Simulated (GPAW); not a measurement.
A run of GPAW 26.7.0 is set up as follows.

The input run.py:

```python
from ase import Atoms
from ase.dft.bandgap import bandgap
from ase.io import write
from ase.units import GPa
from gpaw import GPAW, PW

atoms = Atoms(['S', 'O', 'C'],
              cell=[[2.600716, -3.627861, 0.0],
                    [2.600716, 3.627861, 0.0],
                    [-0.93099, 0.0, 4.141623]],
              scaled_positions=[[0.312784, 0.309971, 0.989846],
                                [0.789501, 0.780529, 0.428239],
                                [0.587955, 0.584194, 0.264267]],
              pbc=True)

calc = GPAW(mode=PW(800),
            xc='PBE',
            kpts={'size': (7, 7, 7), 'gamma': True},
            occupations={'name': 'fermi-dirac', 'width': 0.05},
            nbands=17,
            convergence={'density': 1e-05, 'energy': 1e-05},
            maxiter=150,
            txt='gpaw.txt')
atoms.calc = calc
energy = atoms.get_potential_energy()
forces = atoms.get_forces()
stress = atoms.get_stress()
calc.write('gs.gpw')
write('result.traj', atoms)
print(f'Energy: {energy:.6f} eV')
print('Forces (eV/A):')
print(forces.round(4))
print('Stress (GPa):', (stress / GPa).round(3))
print('Fermi level:', round(calc.get_fermi_level(), 4), 'eV')
print(f'Gap: {bandgap(calc)[0]:.4f} eV, direct: {bandgap(calc, direct=True)[0]:.4f} eV')
```

Potentials or basis: GPAW PAW data sets (gpaw-data 1.2.1), pw.

Launch:

```sh
$ OMP_NUM_THREADS=1 python run.py
```

(1) What does it give for the band gap on the k mesh?

(2) Estimate the pressure.

(3) What does it give for the largest force?

Results:

(1) 4.57 eV, indirect (least direct gap 4.64 eV).

(2) 2.5 GPa.

(3) 8.291 eV/Å.

Caveat: an odd mesh through Γ misses points on the zone boundary, where band edges often lie.

A run of the PBE single point behind this (3 atoms in its input) took 71 s of wall time on one thread of AMD EPYC 9R45 (Zen 5). The host was shared, so the time is rough.
